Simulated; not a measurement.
A 6-atom cell of PdP₂ (C2/c) from a materials database, relaxed with r2SCAN, was run under altered settings. All numbers are computed, without spin polarisation but where a row says otherwise.

```xyz
6
Lattice="3.4459 -2.9322 -0.0001 3.4459 2.9322 -0.0001 -3.0918 0.0000 5.0091" Properties=species:S:1:pos:R:3 pbc="T T T"
P     0.2511    0.7278    1.6731
P     5.0949    0.7278    0.8312
P    -1.2948   -0.7278    4.1777
P     3.5490   -0.7278    3.3358
Pd    0.1771   -1.4661    2.5045
Pd    1.7230    1.4661   -0.0001
```

The base run's other keys:
```yaml
kpoints:
  mp_grid: { grid: [4, 4, 2] }
hamiltonian:
  xc: hse06
scf:
  occupations: { method: fixed }
  n_extra_bands: 5
```

It takes 21 iterations with 1979 plane waves at 420 eV and 14 k points, and leaves a mean stress of -1.53 GPa. The gap over this mesh is 1.357 eV. It ran on 4 threads of Arm Neoverse V1, with other jobs on the host.

Outcomes, with energy and stress as changes against the base:
```tsv
setting	outcome	ΔF (meV/atom)	Δ mean stress (GPa)	gap on the mesh (eV)	iterations	wall time
PBE hybrid, exx coeff 0.15, omega 0.3 1/Å	converged	–	+1.5	1.075	14	18 s
PBE hybrid, exx coeff 1.5, omega 0.2078 1/Å	refused	–	–	–	–	0.03 s
basis.ecutwfc: 350	converged, warned	+8.7	+0.1	1.357	21	17 s
```
A dash marks a value that wasn't obtained or can't be compared. Stress is positive in compression. The base took 23 s. The base's mesh is coarse for a hybrid, so its own values aren't converged.

- PBE hybrid, exx coeff 0.15, omega 0.3 1/Å. That is 15 % exact exchange, screened with ω = 0.3 1/Å, against HSE06's 25 % screened at 0.208 1/Å. The mean stress moves by +1.5 GPa and the gap on the mesh by -0.282 eV (to 1.075). Totals of different functionals aren't comparable.
- PBE hybrid, exx coeff 1.5, omega 0.2078 1/Å. The input is refused before any iteration. Error: invalid value for `hamiltonian.xc.exx.coeff`: must be finite and in (0, 1]; got 1.5
- basis.ecutwfc: 350. 1489 plane waves in place of 1979. The free energy moves by +8.7 meV an atom, the mean stress by +0.1 GPa and the gap on the mesh by 0.000 eV (to 1.357). The basis is too small: these are errors of the cutoff. Warned: cutoff below recommended.

The runs are scalar-relativistic, without spin-orbit coupling.

The stress of a hybrid is loosely converged in these runs.

The meshes of the hybrids are coarse, so their gaps aren't converged to the digits shown.
